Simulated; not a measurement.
# Ag across functionals

```
Ag
1.0
     0.00000    2.04310    2.04310
     2.04310    0.00000    2.04310
     2.04310    2.04310    0.00000
Ag
1
Cartesian
  0.0000 0.0000 0.0000
```

The cell is COD entry 9008459, as deposited and not checked against the literature; nothing was relaxed.

One fixed cell is solved with several functionals by all-electron LAPW, scalar-relativistically. A positive pressure means that the functional wants a larger cell.

Numerical set-up: a Γ-centred 15×15×15 k mesh, Fermi–Dirac smearing of 0.05 eV, basis error target 1 meV/atom, no spin polarisation.

Problem. Order the settings by the pressure that they give at this fixed cell, lowest first.
A. r²SCAN
B. LDA
C. PBEsol
D. PBE

Solution. B (-7.45 GPa), C (-2.77 GPa), A (1.39 GPa), D (4.54 GPa).

| setting | P (GPa) | lowest level at Γ above −25 eV, from the valence-band top or, without a gap, the Fermi level (eV) |
| --- | --- | --- |
| PBE | 4.54 | -7.93 |
| LDA | -7.45 | -7.99 |
| PBEsol | -2.77 | -7.97 |
| r²SCAN | 1.39 | -8.09 |

Run times: 4 timed runs behind this took 9.8 to 12 s of wall time each, on one thread of Arm Neoverse V1 (where recorded). Some hosts were shared with other jobs. The program was a development build.
